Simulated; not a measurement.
**NiO₂: how the energy converges with the cutoff**

NiO₂, P1, a = 2.831 Å, b = 2.794 Å, c = 4.850 Å, α, β, γ = 106.7°, 107.7°, 59.9°. The program: r2SCAN, PAW, cutoff varied, Γ-centred 10×10×6 mesh on 3 atoms, Gaussian smearing 0.02 eV; no spin polarisation. Single points at one geometry with displaced atoms, the cutoff alone changed; ΔE is the energy at zero smearing over the run at 600 eV. The runs up to 350 eV lie under the cutoff recommended for these PAW datasets.

| cutoff (eV) | ΔE (meV/atom) |
| --- | --- |
| 200 | 8769.58 |
| 250 | 1895.35 |
| 300 | ? |
| 350 | 68.34 |
| 500 | 2.87 |

Task: Assume ΔE falls exponentially with the cutoff, fit y = ln ΔE against x, the cutoff in eV, to the other rows, and predict the missing value.

Result: y = 9.079, 7.547, 4.224, 1.054. Means x = 325.0, y = 5.4760; Σ(Δx)² = 52500, ΣΔxΔy = -1411; the slope is their ratio. y = 14.21 − 0.02687 x, a factor of ten per 86 eV. At 300 eV this gives ΔE = 468.25 meV/atom. The run gave 385.66, a ratio of 1.21. Between neighbouring rows the decay runs from a factor of ten per 67 eV to one per 109 eV, so one exponential is only a rough guide. The reference at 600 eV isn't the complete basis: by the fit it lies 0.15 meV/atom above it, and every ΔE is lowered by that much, or by more if the decay slows beyond the rows, as it often does.

8 further runs of this set didn't finish or converge.

Time and hardware: 6 of the runs behind this (r2SCAN single point; inputs of 3 atoms) took 31 to 84 s of wall time each (median 45 s), on one thread of Intel Xeon at 2.5 GHz (Skylake/Cascade Lake). Launch command: `dft run input.yaml --threads 1 --pin off --max-ram 2560MiB --backend cpu --events-out ev --progress --plain --runs-dir out`. The hosts were shared, so the times are rough. The program was a development build.
